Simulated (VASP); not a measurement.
Mn3AgN in VASP: the effect of functional

Crystal: Mn3AgN.

```xyz
5
Lattice="4.0195 0.0000 0.0000 0.0000 4.0195 0.0000 0.0000 0.0000 4.0195" Properties=species:S:1:pos:R:3 pbc="T T T"
Ag    0.0000    0.0000    0.0000
Mn    2.0097    2.0097    0.0000
Mn    2.0097    0.0000    2.0097
Mn    0.0000    2.0097    2.0097
N     2.0097    2.0097    2.0097
```

Alike in all runs:

```yaml
Program: VASP 6.6.1
Task: band structure
Cutoff: 520 eV
k_mesh: 5 × 5 × 5
Occupations: fermi-dirac, width 0.05 eV
Spin: collinear spin, ferromagnetic start
Starting_moments: "[0.0, 4.0, 4.0, 4.0, 0.0] μB"
```

Problem. One run gave: moment 9.13 μB. Which functional did it use?
A. LDA
B. SCAN
C. PBEsol
D. AM05
E. r2SCAN

Solution. A.

| functional | potentials or basis | moment (μB) |
| --- | --- | --- |
| LDA | VASP PAW LDA potentials, release 64 (Ag, Mn_pv, N) | 9.13 |
| PBEsol | VASP PAW PBE potentials, release 64 (Ag, Mn_pv, N) | 9.78 |
| RPBE | VASP PAW PBE potentials, release 64 (Ag, Mn_pv, N) | 10.06 |
| revPBE | VASP PAW PBE potentials, release 64 (Ag, Mn_pv, N) | 10.03 |
| BLYP | VASP PAW PBE potentials, release 64 (Ag, Mn_pv, N) | 9.64 |
| AM05 | VASP PAW PBE potentials, release 64 (Ag, Mn_pv, N) | 9.72 |
| PW91 | VASP PAW PBE potentials, release 64 (Ag, Mn_pv, N) | 9.57 |
| r2SCAN | VASP PAW PBE potentials, release 64 (Ag, Mn_pv, N) | 10.92 |
| SCAN | VASP PAW PBE potentials, release 64 (Ag, Mn_pv, N) | 10.88 |
| TPSS | VASP PAW PBE potentials, release 64 (Ag, Mn_pv, N) | 10.18 |
| TB-mBJ | VASP PAW PBE potentials, release 64 (Ag, Mn_pv, N) | 10.36 |

Caveats: only a ferromagnetic start was run, and an antiferromagnetic order may lie lower in energy.

Runs at the PBE level aren't shown here.

Time and hardware: 11 timed runs behind this (inputs of 5 atoms) took 1.9 to 7.9 min of wall time each (median 2.4 min), on one MPI rank of AMD EPYC 9R45 (Zen 5). For example: PBEsol band structure, 1.9 min; RPBE band structure, 1.9 min; AM05 band structure, 2 min; PW91 band structure, 2.6 min; r2SCAN band structure, 6.8 min; SCAN band structure, 7.9 min. Launch command: `mpirun -np 1 vasp_std > vasp.out`. The times give a sense of scale, and aren't a controlled comparison. The hosts were shared, so the times are rough.
